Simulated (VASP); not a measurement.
# Hf6B5 in VASP: work function with PBE

Aim: the work function of Hf6B5 with PBE.

Everything below comes from runs of VASP 6.6.1. Logs are shortened: lines on timing, memory, paths and dates and some standing lists are left out, and cuts for length are marked.

## Step 1: The cell of the first run

The cell holds a slab with vacuum, 11 atoms: a = 3.267 Å, b = 3.267 Å, c = 28.337 Å, α = 90.00°, β = 90.00°, γ = 120.00°.

## Step 2: Work function, PBE (the (1 1 1) slab of HfB, cut from the database cell, not relaxed)

Input file INCAR:

```
SYSTEM = Hf6B5
PREC     = Accurate       ! precision mode
ENCUT    = 520            ! plane-wave cutoff, eV
EDIFF    = 1E-6           ! SCF threshold, eV
ISMEAR   = 0              ! smearing method
SIGMA    = 0.05           ! smearing width, eV
LREAL    = .False.        ! projectors in reciprocal space
LASPH    = .True.         ! aspherical terms in the spheres
NELM     = 80             ! most SCF steps
ALGO     = Fast           ! electronic algorithm
ISIF     = 2              ! what is computed and relaxed
LWAVE    = .False.        ! write WAVECAR
LCHARG   = .True.         ! write CHGCAR
LDIPOL   = .True.       
IDIPOL   = 3            
DIPOL    = 0.5 0.5 0.500
GGA      = PE             ! functional
LELF     = .True.         ! ELF
LVHAR    = .True.       
LVACPOTAV= .True.
```

Input file KPOINTS:

```
Automatic mesh
0
Gamma
  9 9 1
  0 0 0
```

Input file POSCAR:

```
Hf6B5
1.0
    3.2668333291      0.0000000000      0.0000000000
   -1.6334166645      2.8291606529      0.0000000000
    0.0000000000      0.0000000000     28.3367912183
Hf B
6 5
Direct
    0.3333333333      0.6666666667      0.2646735808
    0.0000000000      0.0000000000      0.3588041485
    0.6666666667      0.3333333333      0.4529347162
    0.3333333333      0.6666666667      0.5470652838
    0.0000000000      0.0000000000      0.6411958515
    0.6666666667      0.3333333333      0.7353264192
    0.6666666667      0.3333333333      0.3117388646
    0.3333333333      0.6666666667      0.4058694323
    0.0000000000      0.0000000000      0.5000000000
    0.6666666667      0.3333333333      0.5941305677
    0.3333333333      0.6666666667      0.6882611354
```

Potentials or basis: VASP PAW PBE potentials, release 64 (Hf_pv, B).

Command:

```console
$ cat potpaw_PBE.64/Hf_pv/POTCAR potpaw_PBE.64/B/POTCAR > POTCAR
$ mpirun -np 1 vasp_std > vasp.out
```

OUTCAR:

```text
SYSTEM = Hf6B5
   PREC = Accurate
   ENCUT = 520
   EDIFF = 1E-6
   ISMEAR = 0
   LREAL = .False.
   LASPH = .True.
   NELM = 80
   ISIF = 2
   GGA = PE

 ion  position               nearest neighbor table
   1  0.333  0.667  0.265-   7 2.31   7 2.31   7 2.31   2 3.27   2 3.27   2 3.27
   2  0.000  0.000  0.359-   8 2.31   8 2.31   8 2.31   7 2.31   7 2.31   7 2.31   1 3.27   3 3.27
                             1 3.27   3 3.27   1 3.27   3 3.27
   3  0.667  0.333  0.453-   9 2.31   9 2.31   9 2.31   8 2.31   8 2.31   8 2.31   4 3.27   4 3.27
                             4 3.27   2 3.27   2 3.27   2 3.27
   4  0.333  0.667  0.547-   9 2.31   9 2.31   9 2.31  10 2.31  10 2.31  10 2.31   3 3.27   3 3.27
                             3 3.27   5 3.27   5 3.27   5 3.27
   5  0.000  0.000  0.641-  10 2.31  10 2.31  10 2.31  11 2.31  11 2.31  11 2.31   4 3.27   6 3.27
                             4 3.27   6 3.27   4 3.27   6 3.27
   6  0.667  0.333  0.735-  11 2.31  11 2.31  11 2.31   5 3.27   5 3.27   5 3.27
   7  0.667  0.333  0.312-   1 2.31   1 2.31   1 2.31   2 2.31   2 2.31   2 2.31
   8  0.333  0.667  0.406-   2 2.31   2 2.31   2 2.31   3 2.31   3 2.31   3 2.31
   9  0.000  0.000  0.500-   3 2.31   4 2.31   4 2.31   3 2.31   3 2.31   4 2.31
  10  0.667  0.333  0.594-   5 2.31   5 2.31   5 2.31   4 2.31   4 2.31   4 2.31
  11  0.333  0.667  0.688-   6 2.31   6 2.31   6 2.31   5 2.31   5 2.31   5 2.31

  LATTYP: Found a hexagonal cell.
 ALAT       =     3.2668333291
 C/A-ratio  =     8.6740853798

  Lattice vectors:

 A1 = (   3.2668333291,   0.0000000000,   0.0000000000)
 A2 = (  -1.6334166645,   2.8291606529,   0.0000000000)
 A3 = (   0.0000000000,   0.0000000000,  28.3367912183)

Analysis of symmetry for initial positions (statically):
=====================================================================
 Subroutine PRICEL returns:
 Original cell was already a primitive cell.

 Routine SETGRP: Setting up the symmetry group for a
 hexagonal supercell.

 Subroutine GETGRP returns: Found 12 space group operations
 (whereof 12 operations were pure point group operations)
 out of a pool of 24 trial point group operations.

The static configuration has the point symmetry D_3d.

Analysis of symmetry for dynamics (positions and initial velocities):
=====================================================================
 Subroutine PRICEL returns:
 Original cell was already a primitive cell.

 Routine SETGRP: Setting up the symmetry group for a
 hexagonal supercell.
[... 126 lines left out ...]
   EFERMI_NEDOS =   21; number of points for ismear=-14 and -15
   IALGO  =     68    algorithm
   IMIX   =      4    mixing-type and parameters
     AMIX     =   0.40;   BMIX     =  1.00
     AMIX_MAG =   1.60;   BMIX_MAG =  1.00
  volume/ion in A,a.u.               =      23.81       160.67
  Fermi-wavevector in a.u.,A,eV,Ry     =   1.079071  2.039149 15.842556  1.164395
  Thomas-Fermi vector in A             =   2.215027
   LORBIT       =      0    0 simple, 1 ext, 2 COOP (PROOUT), +10 PAW based schemes
   GGA     = PE    functional components
   LHFCALC =     F    Hartree Fock is set to
   AEXX    =    0.0000 exact exchange contribution
   IVDW    =     0    specifies the selected vdW correction
   LEPSILON=     F    determine dielectric tensor
   LRPA    =     F    only Hartree local field effects (RPA)
 non-spin polarized calculation
 RMM-DIIS sequential band-by-band and
 Gauss-broadening in eV      SIGMA  =   0.05
  energy-cutoff  :      520.00
  volume of cell :      261.90
 maximum number of plane-waves:      7146
   NGX = 13   NGY = 13   NGZ =105

 dipolmoment           0.000000      0.000000     -0.000000 electrons x Angstroem

 number of electron      74.9999991 magnetization

 dipolmoment           0.000000      0.000000      0.000000 electrons x Angstroem

 Free energy of the ion-electron system (eV)
  ---------------------------------------------------
  ext. energy  EPLUGINS =         0.00000000
  ---------------------------------------------------
  free energy    TOTEN  =       -94.51523319 eV

  energy without entropy =      -94.51097474  energy(sigma->0) =      -94.51310396

 E-fermi :   1.2396     XC(G=0):  -7.5178

 val. band max:        1.2356287994   @ k =   0.1111   0.0000   0.0000
 cond. band min:       1.2829080831   @ k =   0.1111   0.1111   0.0000
 fundamental gap:      0.0472792836
 Fermi energy:         1.2396071311

 k-point     1 :       0.0000    0.0000    0.0000
  band No.  band energies     occupation
      1     -29.2910      2.00000
      2     -29.2910      2.00000
      3     -28.8735      2.00000
      4     -28.8735      2.00000
      5     -28.8735      2.00000
      6     -28.8735      2.00000
[... 565 lines left out ...]
     44       5.4995      0.00000
     45       5.5140      0.00000

------------------------ aborting loop because EDIFF is reached ----------------------------------------

  FORCE on cell =-STRESS in cart. coord.  units (eV):
  Direction    XX          YY          ZZ          XY          YZ          ZX
  --------------------------------------------------------------------------------------
  -------------------------------------------------------------------------------------
  Total       20.0421035     20.0421035     17.9188553      0.0000000      0.0000000     -0.0000000
  in kB      122.6079482    122.6079482    109.6189370      0.0000000      0.0000000     -0.0000000
  external PRESSURE =     118.2782778 kB  Pullay stress =       0.0000000 kB

 VOLUME and BASIS-vectors are now :
 -----------------------------------------------------------------------------
  energy-cutoff  :      520.00
  volume of cell :      261.90
      direct lattice vectors                 reciprocal lattice vectors
     3.266833329  0.000000000  0.000000000     0.306106832  0.176730862  0.000000000
    -1.633416664  2.829160653  0.000000000     0.000000000  0.353461723  0.000000000
     0.000000000  0.000000000 28.336791218     0.000000000  0.000000000  0.035289811

 POSITION                                       TOTAL-FORCE (eV/Angst)
 -----------------------------------------------------------------------------------
     -0.00000      1.88611      7.50000        -0.000000      0.000000      0.143428
      0.00000      0.00000     10.16736        -0.000000      0.000000     -0.312496
      1.63342      0.94305     12.83472         0.000000     -0.000000     -0.009425
     -0.00000      1.88611     15.50207        -0.000000      0.000000      0.009425
      0.00000      0.00000     18.16943        -0.000000     -0.000000      0.312496
      1.63342      0.94305     20.83679         0.000000     -0.000000     -0.143428
      1.63342      0.94305      8.83368         0.000000      0.000000     -1.663428
     -0.00000      1.88611     11.50104         0.000000      0.000000      0.076528
      0.00000      0.00000     14.16840        -0.000000      0.000000      0.000000
      1.63342      0.94305     16.83575        -0.000000     -0.000000     -0.076528
     -0.00000      1.88611     19.50311        -0.000000      0.000000      1.663428
 -----------------------------------------------------------------------------------
    total drift:                                0.000000      0.000000      0.000000

  FREE ENERGIE OF THE ION-ELECTRON SYSTEM (eV)
  ---------------------------------------------------
  free  energy   TOTEN  =       -94.5152331882 eV

  energy  without entropy=      -94.5109747413  energy(sigma->0) =      -94.51310396

 vacuum level on the upper side and lower side of the slab         5.461         5.461
```

OSZICAR:

```text
N       E                     dE             d eps       ncg     rms          rms(c)
DAV:   1     0.395965043109E+03    0.39597E+03   -0.41064E+04  1288   0.149E+03
DAV:   2    -0.849881781065E+02   -0.48095E+03   -0.46632E+03  1287   0.373E+02
DAV:   3    -0.116123840403E+03   -0.31136E+02   -0.30497E+02  1376   0.701E+01
[... 23 lines left out ...]
RMM:  27    -0.945152280874E+02   -0.12918E-04   -0.10700E-04   519   0.205E-03    0.280E-02
RMM:  28    -0.945152306149E+02   -0.25275E-05   -0.51607E-05   816   0.390E-03    0.222E-02
RMM:  29    -0.945152306210E+02   -0.61109E-08   -0.32265E-05   977   0.485E-03    0.176E-02
RMM:  30    -0.945152328042E+02   -0.21832E-05   -0.15359E-05   852   0.309E-03    0.172E-02
RMM:  31    -0.945152331882E+02   -0.38402E-06   -0.81770E-06   681   0.257E-03
   1 F= -.94515233E+02 E0= -.94513104E+02  d E =-.425845E-02
```

Run time: 2.8 min. Hardware: 1 thread of Intel Xeon 6975P-C (Granite Rapids), shared host; peak memory 0.41 GiB.

Results:

```
Free energy                     : -94.5152 eV
Largest force                   : 1.663 eV/Å
Band gap on the k mesh          : none (metal or under the smearing width)
Work function of the upper face : 4.22 eV
Work function of the lower face : 4.22 eV
```

Forces in eV/Å, atoms in the order of the input:
```
Hf   0.000  0.000  0.143
Hf   0.000  0.000 -0.312
Hf   0.000  0.000 -0.009
Hf   0.000  0.000  0.009
Hf   0.000  0.000  0.312
Hf   0.000  0.000 -0.143
B    0.000  0.000 -1.663
B    0.000  0.000  0.077
B    0.000  0.000  0.000
B    0.000  0.000 -0.077
B    0.000  0.000  1.663
```
